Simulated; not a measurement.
# AlAs: under pressure, part 2 of 2

The task, for AlAs: follow cell and modes under pressure.

DFT PBEsol, scalar-relativistic, plane waves, PAW. The steps go on from the part before.

## 3. Relaxing again at 20 GPa, on a finer mesh

At a set pressure the run lowers the enthalpy E + PV, so the energy alone may rise along the way.

input.yaml

```yaml
crystal:
  lattice:
    - [0.0, 2.6655877278, 2.6655877278]
    - [2.6655877278, 0.0, 2.6655877278]
    - [2.6655877278, 2.6655877278, 0.0]
  atoms:
    - { symbol: Al, position: [0.0, 0.0, 0.0] }
    - { symbol: As, position: [0.75, 0.75, 0.75] }
basis:
  ecutwfc: 420
kpoints:
  mp_grid: { grid: [10, 10, 10] }
hamiltonian:
  xc: pbesol
scf:
  occupations: { method: fixed }
output:
  forces: true
  stress: true
  eigenvalues: true
relax:
  adjacent_minimum: "off"
  f_tol: 0.001
  max_steps: 60
  cell: { stress_tol: 0.02, p_target: 20.0 }
```

Command:

```bash
$ dft run input.yaml --threads 1 --pin off --max-ram 3072MiB --backend cpu --events-out ev --progress --plain --runs-dir out
```

Log (excerpt; [...] marks lines left out):

```text
Warning: RAYON_NUM_THREADS=1 ignored (pool sized by the plan → 1); use --threads N
[...]
Pseudopotentials: kind: paw
Pseudopotential: Al, paw, valence charge 3, recommended cutoff 420 eV (normal), Al.paw
Pseudopotential: As, paw, valence charge 15, recommended cutoff 420 eV (normal), As.paw
Functional definition: PBEsol
[...]
Crystal: 2 atoms, lattice volume = 37.880 Å³
Basis set: ecut = 420 eV, 725 PW (Γ), exchange–correlation on 54×54×54 points (8 copies of the dense FFT grid, shifted against one another)
Bands: 13, of which v1, the nominal top of the filled ones, is band 9 counted from 1 (8 counted from 0)
Symmetry: 24 space group operations
Space group: F-43m (ITA 216), of the structure as read, at distance tolerance 3.4e-5 Å
k-points: 47 of 1000 (time reversal used)
[...]
--- Forces (eV/Å), atoms counted from 1 ---
  atom   1  Al    -0.00000000     0.00000000     0.00000000
  atom   2  As     0.00000000     0.00000000     0.00000000
[...]
--- Stress (GPa, compression-positive) ---
       19.991793       0.000000      -0.000000
        0.000000      19.991793       0.000000
        0.000000       0.000000      19.991793
  P = ⅓ Tr σ = 19.9918 GPa (199.918 kbar)
--- Band table (eV; the first three rows and the last of 47) ---
  k-point 0: bands = ["-26.0341", "-26.0341", "-26.0341", "-26.0148", "-26.0148", "-4.5883", "8.4201", "8.4201", "8.4201", "11.8510", "13.0148", "13.0148", "13.0148"]
[...]
--- Relaxed structure (1 steps of the walk, 1 accepted, 1 SCFs on fresh bases) ---
  F+E_penalty+E_count = -5338.02882846 eV   max|allowed force component| = 8.674e-17 eV/Å   (the final SCF, on the basis selected at the relaxed cell)
  cell:  # Å, volume = 37.8799 Å³
    - [0.0, 2.6655877278, 2.6655877278]
    - [2.6655877278, 0.0, 2.6655877278]
    - [2.6655877278, 2.6655877278, 0.0]
  atoms:
    - { symbol: Al, position: [0.0, 0.0, 0.0] }
    - { symbol: As, position: [0.75, 0.75, 0.75] }
```

It took 6.5 s on 1 thread of Arm Neoverse V1, shared host; peak memory 0.31 GiB.

The steps of the relaxation:

| step | energy from step 1 (eV/cell) | largest force component (eV/Å) | pressure (GPa) | volume (Å³) |
| --- | --- | --- | --- | --- |
| 1 | 0.0000 | 0.0000 | 19.99 | 37.88 |
| 2 | 0.0000 | 0.0000 | 19.99 | 37.88 |

Step 1 is the start. Step 2 repeats the geometry before it on a plane-wave basis chosen anew for that cell, so its energy need not be comparable with the rows above.

Lengths and angles in the start's conventional setting:

«Before» is this run's own start.

|  | before | after | change |
| --- | --- | --- | --- |
| a (Å) | 5.331 | 5.331 | 0.0 % |
| b (Å) | 5.331 | 5.331 | 0.0 % |
| c (Å) | 5.331 | 5.331 | 0.0 % |
| volume (Å³/atom) | 18.94 | 18.94 | 0.0 % |
| shortest distance (Å) | 2.308 | 2.308 | 0.0 % |
| space group (0.01 Å) | F-43m | F-43m | same |

Forces and stress were held to the start's 24 operations: a distortion of lower symmetry was not tested.

## 4. Phonons at Γ at 20 GPa

Edit input.yaml of step 3 so:

```diff
@@ -17,9 +17,7 @@
 output:
-  forces: true
-  stress: true
   eigenvalues: true
-relax:
-  adjacent_minimum: "off"
-  f_tol: 0.001
-  max_steps: 60
-  cell: { stress_tol: 0.02, p_target: 20.0 }
+phonons:
+  method: dfpt
+  dielectric: true
+  rigid_motions: translations
+  eigenvectors: true
```

Command:

```bash
$ dft run input.yaml --threads 1 --pin off --max-ram 3072MiB --backend cpu --events-out ev --progress --plain --runs-dir out
```

Log:

```text
Warning: RAYON_NUM_THREADS=1 ignored (pool sized by the plan → 1); use --threads N
Engine: dft, aarch64-unknown-linux-gnu
Pseudopotentials: kind: paw
Pseudopotential: Al, paw, valence charge 3, recommended cutoff 420 eV (normal), Al.paw
Pseudopotential: As, paw, valence charge 15, recommended cutoff 420 eV (normal), As.paw
Functional definition: PBEsol
  exchange = pbesol_x
  correlation = pbesol_c
Crystal: 2 atoms, lattice volume = 37.880 Å³
Basis set: ecut = 420 eV, 725 PW (Γ), exchange–correlation on 54×54×54 points (8 copies of the dense FFT grid, shifted against one another)
Bands: 13, of which v1, the nominal top of the filled ones, is band 9 counted from 1 (8 counted from 0)
Symmetry: 24 space group operations
k-points: 171 of 1000 (irreducible under 4 space group operations, time reversal used)
Non-local potential: Al, projectors of the file, l = 0: 2, l = 1: 2, l = 2: 1
Non-local potential: As, projectors of the file, l = 0: 2, l = 1: 2, l = 2: 3, l = 3: 1
PAW form: soft (Blöchl's): semilocal exchange-correlation on the pseudo side does not see the compensation charge
PAW frozen core: Al, regenerated for the run's functional, and the local potential with it (the file was generated under x = pbe(κ = 0.804, μ = 0.2195149727645171), c = pbe(β = 0.06672455060314922))
PAW frozen core: As, regenerated for the run's functional, and the local potential with it (the file was generated under x = pbe(κ = 0.804, μ = 0.2195149727645171), c = pbe(β = 0.06672455060314922))
PAW one-centre angular grid: Al, 110 points (default); XC on 64 Gauss nodes
PAW one-centre angular grid: As, 590 points (default); XC on 64 Gauss nodes
Initial density: superposition of atomic densities (neutral atoms: chi_scale 0, normalization atom), corrected by the library's trained network
Initial wavefunctions: pseudopotential atomic-orbital guess
Functional: x = pbesol(κ = 0.804, μ = 0.12345679012345678), c = pbesol(β = 0.046)
SCF iter   1: F=—  HF=-5338.029758 eV  |F-HF|=—  |Δ(HF+E_count)|=         —  Δρ=2.24e-3  dr2=2.58e-3  ethr=1.77e-3  ⟨swp⟩=4.9  Hψ=11595  notcnv=0  defer=319
preconditioner: auto → none  [insulator: Δε(μ)=0.944 eV  Ē_g=10.846 eV  n_scr=14 (ndim 8)  ℏωp=17.1 eV  f_vac=0.000  ε∞_Penn≈3.5]
SCF iter   2: F=—  HF=-5338.028796 eV  |F-HF|=—  |Δ(HF+E_count)|=   9.62e-4  Δρ=9.83e-4  dr2=2.90e-4  ethr=1.43e-5  ⟨swp⟩=3.0  Hψ=5482  notcnv=0  defer=330
SCF iter   3: F=—  HF=-5338.028820 eV  |F-HF|=—  |Δ(HF+E_count)|=   2.42e-5  Δρ=2.74e-4  dr2=1.64e-5  ethr=1.61e-6  ⟨swp⟩=2.3  Hψ=2932  notcnv=0  defer=306
SCF iter   4: F=—  HF=-5338.028828 eV  |F-HF|=—  |Δ(HF+E_count)|=   7.93e-6  Δρ=5.01e-5  dr2=4.32e-7  ethr=9.13e-8  ⟨swp⟩=2.0  Hψ=2579  notcnv=0  defer=23
SCF iter   5: F=—  HF=-5338.028828 eV  |F-HF|=—  |Δ(HF+E_count)|=   3.80e-7  Δρ=3.49e-6  dr2=4.04e-9  ethr=2.40e-9  ⟨swp⟩=2.2  Hψ=2756  notcnv=0
SCF iter   6: F=—  HF=-5338.028828 eV  |F-HF|=—  |Δ(HF+E_count)|=  1.07e-10  Δρ=7.56e-7  dr2=1.74e-10  ethr=2.25e-11  ⟨swp⟩=2.0  Hψ=3762  notcnv=0
SCF iter   7: F=-5338.028828 eV  HF=-5338.028828 eV  |F-HF|=9.09e-12  |Δ(HF+E_count)|=  3.44e-10  Δρ=2.03e-7  dr2=7.99e-12  ethr=1.00e-12  ⟨swp⟩=7.0  Hψ=12329  notcnv=0
SCF 1 converged in 7 iterations: F = -5338.028828 eV  dr2 = 7.99e-12
NSCF: frozen V_eff on 2 k-points
DFPT response loops at Γ: preconditioner auto → none (the input reference at scf.mixing.eps_inf says where Resta's filter doesn't serve); β = 0.50; Broyden in place of MSR1
── the response to a field inside a basis, on 10×10×10 k-points: an SCF that follows is theirs, and a resumed run solves both again ──
Bands: 10, of which v1, the nominal top of the filled ones, is band 9 counted from 1 (8 counted from 0)
k-points: 110 of 1000 (irreducible under 6 space group operations, time reversal used)
Initial density: handed on by an earlier stage of this run
Initial wavefunctions: pseudopotential atomic-orbital guess (no wavefunctions were taken with the density)
Eigensolver: Dense (110 Hₖ)
SCF iter   1: F=—  HF=-5338.027643 eV  |F-HF|=—  |Δ(HF+E_count)|=         —  Δρ=7.25e-5  dr2=7.27e-7  ethr=1.00e-1
preconditioner: auto → none  [insulator: Δε(μ)=1.137 eV  Ē_g=8.372 eV  n_scr=14 (ndim 8)  ℏωp=17.1 eV  f_vac=0.000  ε∞_Penn≈5.2]
SCF iter   2: F=—  HF=-5338.027643 eV  |F-HF|=—  |Δ(HF+E_count)|=   4.14e-7  Δρ=4.37e-5  dr2=3.25e-7  ethr=4.04e-9
SCF iter   3: F=-5338.027643 eV  HF=-5338.027643 eV  |F-HF|=1.58e-9  |Δ(HF+E_count)|=   1.34e-7  Δρ=1.43e-5  dr2=3.47e-8  ethr=1.81e-9
SCF 1 converged in 3 iterations: F = -5338.027643 eV  dr2 = 3.47e-8
DFPT response loops at Γ: mixed as the last ones told, above
SCF converged after 7 iterations
Free energy (F): -5338.028828 eV
Harris-Foulkes:  -5338.028828 eV  (|F-HF|=9.09e-12)
Internal energy: -5338.028828 eV  (E = F + TS)
E sigma→0 (E₀):  -5338.028828 eV
Fermi energy:    8.420061 eV
--- Per-component energies (eV) ---
  E_band       = -234.226312
  E_kinetic    = 132.674899
  E_local      = -1973.489224  (includes V_loc(G=0)·N_el)
  E_nonlocal   = -656.937301
  E_hartree    = 1074.197624
  E_xc         = -120.778994
  E_vxc        = -111.899180  (∫ρ·V_xc dr)
  E_paw        = -2248.300644  (= ΣΔE_a)
  E_vpaw       = 227.029256  (= ΣTr[D̂ρ^β])
  E_aug_tail   = 0.000006  (compensation charges beyond the density's cutoff)
  E_ewald      = -1546.380762
  E_core_change = 0.985568  (= ΣΔE_core)
  E_smearing   = -0.000000  (= −TS)
  E_closure    = -0.000000  (closes the sum)
  Σ components = -5338.028828   (vs F -5338.028828, Δ=0.00e0)
--- Band table (eV; the first three rows and the last of 171) ---
  k-point 0: bands = ["-26.0341", "-26.0341", "-26.0341", "-26.0148", "-26.0148", "-4.5883", "8.4201", "8.4201", "8.4201", "11.8510", "13.0148", "13.0148", "13.0148"]
  k-point 1: bands = ["-26.0340", "-26.0339", "-26.0339", "-26.0148", "-26.0148", "-4.4658", "7.3581", "8.2926", "8.2926", "12.2372", "13.2424", "13.2424", "13.4724"]
  k-point 2: bands = ["-26.0339", "-26.0334", "-26.0334", "-26.0147", "-26.0147", "-4.1109", "5.5388", "8.0099", "8.0099", "11.9441", "13.6094", "13.6094", "15.1289"]
  k-point 170: bands = ["-26.0334", "-26.0325", "-26.0301", "-26.0153", "-26.0137", "-2.0153", "2.7924", "4.3538", "5.4162", "12.5359", "13.8944", "15.2286", "15.7588"]
--- Phonons (Γ-DFPT): 2 representative perturbations + reference, on 171 of 1000 k-points (Σ response iterations 6) ---
  k mesh reduced under 4 symmetry operations, with k and −k counted as one. Each operation leaves every solved perturbation unchanged. A smaller set is not considered because the run solves the response to a homogeneous field
  ASR residual: 6.307e-5 → 0.000e0 eV/Å²; symmetrization residual: 1.778e-6 eV/Å²
  ASR residual per site (eV/Å²): 2.52e-5 6.31e-5
  Γ frequencies (cm⁻¹): 0.00 0.00 0.00 436.57 436.57 436.57
  ε∞ (high-frequency dielectric tensor):
        8.918307    -0.000000     0.000000
       -0.000000     8.918307     0.000000
        0.000000     0.000000     8.918307
  ε⁰ (static dielectric tensor: ions relaxed, cell fixed):
       10.343605    -0.000000     0.000000
       -0.000000    10.343605    -0.000000
        0.000000    -0.000000    10.343605
  ε⁰ − ε∞ (ionic part):
        1.425298    -0.000000     0.000000
       -0.000000     1.425298    -0.000000
        0.000000    -0.000000     1.425298
  softest optical mode at Γ: 436.57 cm⁻¹; the repairs (sum rule, projections) moved no ω² at Γ by more than (0.60 cm⁻¹)²
  Born effective charges Z* (e; rows j = field, columns β = displacement):
    site 0:
         2.03679   -0.00000   -0.00000
        -0.00000    2.03679   -0.00000
         0.00000    0.00000    2.03679
    site 1:
        -2.03679    0.00000    0.00000
         0.00000   -2.03679    0.00000
        -0.00000   -0.00000   -2.03679
  Z* charge neutrality: 4.822e-4 e pre-enforcement
  solved inside a basis spanned on kpoints, on 10×10×10 k-points, its susceptibility summed on 14×14×14: ε∞ is read to err by 2.4e-2, Z* by 1.6e-2 e (field_mesh: kpoints solves on kpoints); Z* is corrected for what the basis lacks
  optical modes at Γ without the LO–TO term, one row a degenerate level:
      ω (cm⁻¹)  modes    IR ((D/Å)²/amu)
        436.57      3            14.4741
  optical modes at Γ + LO–TO along q̂ = [1.0000, 0.0000, 0.0000]:
      ω (cm⁻¹)  modes    IR ((D/Å)²/amu)
        436.57      2             9.6494
        470.17      1             4.8247
  optical modes at Γ + LO–TO along q̂ = [0.0000, 1.0000, 0.0000]:
      ω (cm⁻¹)  modes    IR ((D/Å)²/amu)
        436.57      2             9.6494
        470.17      1             4.8247
  optical modes at Γ + LO–TO along q̂ = [0.0000, 0.0000, 1.0000]:
      ω (cm⁻¹)  modes    IR ((D/Å)²/amu)
        436.57      2             9.6494
        470.17      1             4.8247
```

Wall time 85 s (1 thread of Arm Neoverse V1, shared host); peak memory 0.59 GiB.

The optical modes at Γ, the three translations left out and without the macroscopic field of LO modes (i: imaginary):

```tsv
cm⁻¹	modes	IR intensity ((D/Å)²/amu)
437	3	14.47
```

Diagonal Born charges in e, distinct sites:

```tsv
atom	Z*xx	Z*yy	Z*zz	mean
Al1	2.04	2.04	2.04	2.04
As2	-2.04	-2.04	-2.04	-2.04
```

Each polar mode adds Δε = (4.92064×10⁷/V)·S/ν² along x (S its oscillator strength in e²/amu, ν in cm⁻¹, V = 37.88 Å³):

```tsv
ν (cm⁻¹)	S_xx	Δε
436.6	0.2091	1.43
```

The sum is 1.43; with ε∞,xx = 8.92 that makes 10.34, and the run's static tensor has 10.34.

For a wave vector along x the longitudinal modes lie at 470 cm⁻¹. The Lyddane–Sachs–Teller product Π(ν_LO/ν_TO)² = 1.16 matches ε0/ε∞ = 1.16.

## 5. Pressure by pressure

– marks what wasn't computed in this session; modes, where two pressures or more have them, stand by rank, without the LO field. With fixed occupations a gap that closes under pressure can go unseen.

|  | 0 GPa | 20 GPa |
| --- | --- | --- |
| volume (Å³/atom) | 22.84 | 18.94 |
| gap on the mesh (eV) | 1.34 | 0.97 |
| ε∞, mean | – | 8.92 |
| ε0, mean | – | 10.3 |

## 6. Summary of results

This closing draws on all 2 parts.

| quantity | value |
| --- | --- |
| optical modes at Γ (without the LO field) at 20 GPa | 437 cm⁻¹ |
| ε∞, principal values at 20 GPa | 8.92 |
| volume at 20 GPa | 0.829 of that at rest |

**Reading.** All optical modes at Γ at 20 GPa are real, so no distortion that keeps the cell lowers the energy to second order; that says nothing of other wave vectors. At 20 GPa the volume is 17.1 % smaller. The gap on the mesh goes from 1.34 to 0.97 eV. Other phases may be more stable at such pressures.

The gaps are Kohn-Sham values of a semilocal functional, not quasiparticle or optical gaps. Such gaps usually fall short of the measured ones.
